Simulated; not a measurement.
**CsMgPH12O10: field gradients at two levels of theory**

Cell: a Materials Project structure (computed, not necessarily an observed phase).

Space group F-43m (No. 216); a = 10.1355 Å.

```csv
site,Wyckoff,site symmetry,x,y,z
Cs,4c,-43m,0.7500,0.2500,0.7500
Mg,4a,-43m,0.0000,0.0000,0.0000
H,48h,..m,0.2609,0.5582,0.4418
P,4d,-43m,0.2500,0.7500,0.2500
O16,24f,2.mm,0.2055,0.5000,0.5000
O17,16e,.3m,0.3391,0.6609,0.3391
```

One atom of each set is listed; the run and its k-mesh use a cell of 25 atoms with edges of 7.17, 7.17, 7.17 Å.

First run. All values are calculated (DFT, PBE, plane waves and PAW, scalar-relativistic, 420 eV cutoff, Γ-centred 4×4×4 k-points, Fermi–Dirac smearing 0.02 eV), not measured.

```csv
site,V_zz (10²¹ V/m²),η
H,2.69,0.15
O16,-12.61,0.81
O17,8.75,0.00
```

Second run. The same atoms and settings, except that spin–orbit coupling is included (fully relativistic PAW files).

Task: What does the second run give?

Result: 

| site | V_zz | η | change of V_zz |
| --- | --- | --- | --- |
| H | 2.69 | 0.15 | 0.00 |
| O16 | -12.61 | 0.81 | 0.00 |
| O17 | 8.75 | 0.00 | 0.00 |

No V_zz moves by more than 0.01. Sites without a gradient aren't listed.

The lattice is static: at room temperature water may turn and average the couplings of its hydrogen.

Run times: of two timed runs behind this (inputs of 25 atoms), the shorter took 26 s of wall time and the longer 2.8 min, on one thread of Intel Xeon Platinum 8259CL (Skylake/Cascade Lake). Launch command: `dft run input.yaml --threads 1 --pin off --max-ram 2560MiB --backend cpu --events-out ev --progress --plain --runs-dir out`. The hosts were shared, so the times are rough. The program was a development build.
